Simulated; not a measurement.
# LuRh2Si2 (I4/mmm): equation of state

One table from this session's results is given with a row withheld; the runs are named, their logs left out.

Method: DFT PBE, scalar-relativistic, plane waves, PAW.

### The structure to begin with

It takes space group I4/mmm (No. 139, tetragonal). The conventional cell has a = 4.029 Å, b = 4.029 Å, c = 9.916 Å, α = 90.00°, β = 90.00°, γ = 90.00°. Lu (site symmetry 4/mmm) is surrounded by 8 Si at 3.09 Å and 8 Rh at 3.19 Å. Si (site symmetry 4mm) has 1 Si at 2.38 Å and 4 Rh at 2.39 Å and 4 Lu at 3.09 Å as nearest neighbours. Rh (site symmetry -4m2) is surrounded by 4 Si at 2.39 Å.

As a file:

```cif
data_structure
_symmetry_space_group_name_H-M 'I4/mmm'
_symmetry_Int_Tables_number 139
_cell_length_a 4.0291
_cell_length_b 4.0291
_cell_length_c 9.9159
_cell_angle_alpha 90.000
_cell_angle_beta 90.000
_cell_angle_gamma 90.000
_cell_volume 160.97
loop_
_atom_site_label
_atom_site_type_symbol
_atom_site_symmetry_multiplicity
_atom_site_Wyckoff_symbol
_atom_site_fract_x
_atom_site_fract_y
_atom_site_fract_z
_atom_site_occupancy
Lu1 Lu 2 a 0.00000 0.00000 0.00000 1
Si1 Si 4 e 0.00000 0.00000 0.37981 1
Rh1 Rh 4 d 0.00000 0.50000 0.25000 1
```

This cell comes from an earlier session at PBE: 16.097 Å³/atom at 0.00 GPa, on a 14×14×14 mesh.

Volume factors to run: 0.980, 1.020, 0.960, 1.040.

Set-up of the first run:

input.yaml

```yaml
crystal:
  lattice:
    - [-2.0010224312, 2.0010224312, 4.9246740119]
    - [2.0010224312, -2.0010224312, 4.9246740119]
    - [2.0010224312, 2.0010224312, -4.9246740119]
  atoms:
    - { symbol: Lu, position: [0.0, 0.0, 0.0] }
    - { symbol: Si, position: [0.3798121018, 0.3798121018, 0.0] }
    - { symbol: Si, position: [0.6201878982, 0.6201878982, 0.0] }
    - { symbol: Rh, position: [0.75, 0.25, 0.5] }
    - { symbol: Rh, position: [0.25, 0.75, 0.5] }
basis:
  ecutwfc: 420
  ecutrho_ratio: 4
kpoints:
  mp_grid: { grid: [14, 14, 14] }
hamiltonian:
  xc: pbe
scf:
  occupations: { method: gaussian, width: 0.05 }
output:
  forces: true
  stress: true
  eigenvalues: true
relax:
  f_tol: 0.01
  max_steps: 40
  cell: { stress_tol: 0.1, fix: [volume] }
```

The run is started by

```bash
$ dft run input.yaml --threads 2 --pin off --max-ram 5120MiB --backend cpu --events-out ev --progress --plain --runs-dir out
```

Among the steps run: Volume × 0.980; Volume × 1.020; Scaling the volume by 0.960; At 1.040 of the relaxed volume.

One of the session's tables, all rows but one given; the rest of the session is left out.

It belongs to the step «Energy and pressure against volume». 

```
volume (Å³/atom)  energy (meV/atom)  pressure (GPa)
          15.453              13.82            7.17
          15.775                  ?               ?
          16.097               0.00            0.00
          16.419               3.11           -3.00
          16.741              11.90           -5.68
```

Estimate the missing values for volume (Å³/atom) = 15.775.

Worked estimate for «energy (meV/atom)». A straight line through the neighbours (15.453, 13.82) and (16.097, 0.00) gives 13.82 + (0.00 − 13.82) × (15.775 − 15.453) / (16.097 − 15.453) = 6.91; a parabola fitted to 3 rows on both sides gives 3.57.

As computed: energy (meV/atom): 3.30; pressure (GPa): 3.37. In «energy (meV/atom)» the line misses by +3.61 and the parabola by +0.27.

Wall times with 5 atoms in the input, where recorded: PBE fixed-volume relaxation (4 runs), 1.8 to 2.1 min each; PBE single point, 2.2 min. They ran on 2 threads of Arm Neoverse V1. The times give a sense of scale, and aren't a controlled comparison. The hosts were shared with other jobs. The program was a development build.
